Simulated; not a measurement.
H$_{2}$S: reading a single point

```yaml
crystal:
  lattice:
    - [0.00000, 2.89417, 2.89417]
    - [2.89417, 0.00000, 2.89417]
    - [2.89417, 2.89417, 0.00000]
  atoms:
    - { symbol: H, position: [0.25000, 0.25000, 0.25000] }
    - { symbol: H, position: [0.75000, 0.75000, 0.75000] }
    - { symbol: S, position: [0.00000, 0.00000, 0.00000] }
```

The numbers come from plane-wave PAW DFT: PBE, no spin polarisation, 420 eV, 10×10×10 Γ-centred k points, fermi-dirac occupations (width 0.1 eV). Nothing was relaxed.

- Formation energy: 1.50 eV an atom against the elements' usual phases (free molecules for gases, crystals otherwise, with no correction for O₂ or N₂), so at this geometry it isn't bound against them. Relaxing would lower it.
- Forces: The forces vanish by the symmetry of the sites.
- Electronic structure: It is a metal, with about 0.71 states/eV a cell as the mean within 0.25 eV of the Fermi level, mostly S p (86 %) and H s (14 %).
- Stress: The pressure is -15.2 GPa (compression positive), so with the atoms held at these fractions the cell would first shrink.

Origin: a database entry at a rescaled volume. Caveats: atoms or cell far from equilibrium.

The run behind this (3 atoms in its input) needed 10 s of wall time on one thread (processor not recorded). The program was a development build.
